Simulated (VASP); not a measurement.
Results of a calculation; reference values are marked as such.
# Does it matter? PREC in charged layer

In 21 series on 12 materials only this choice changed; each option is compared with the first row's run of the same material. Wanted: energies over the neutral cell within 0.003 eV.

| PREC | Runs | Within half of the tolerance | Further off | No result | Median time against the first row |
|---|---|---|---|---|---|
| Accurate | 21 | 21 | 0 | 0 | 1 |
| Normal | 21 | 21 | 0 | 0 | 0.58 |

Times are compared on one kind of processor with the same number of cores, for runs of at least five seconds.

«Normal» saves the most among those that agree in at least nine runs of ten: its median run takes 0.58 of the first row's time. All of them give the same answer within the tolerance, so only the time decides.

Materials: Al₂O₃, BN, Bi₂Se₃, Bi₂Te₃, HfS₂, MgI₂, MoS₂, P, SnO₂, SnSe₂, SnS₂, ZnSe.

Timing: 21 timed runs behind this (inputs of 2 to 5 atoms) needed 7.4 min to 2.4 h of wall time each (median 23 min), on 4 MPI ranks of various AMD EPYC and Intel Xeon processors. The hosts were shared, so the times are rough.
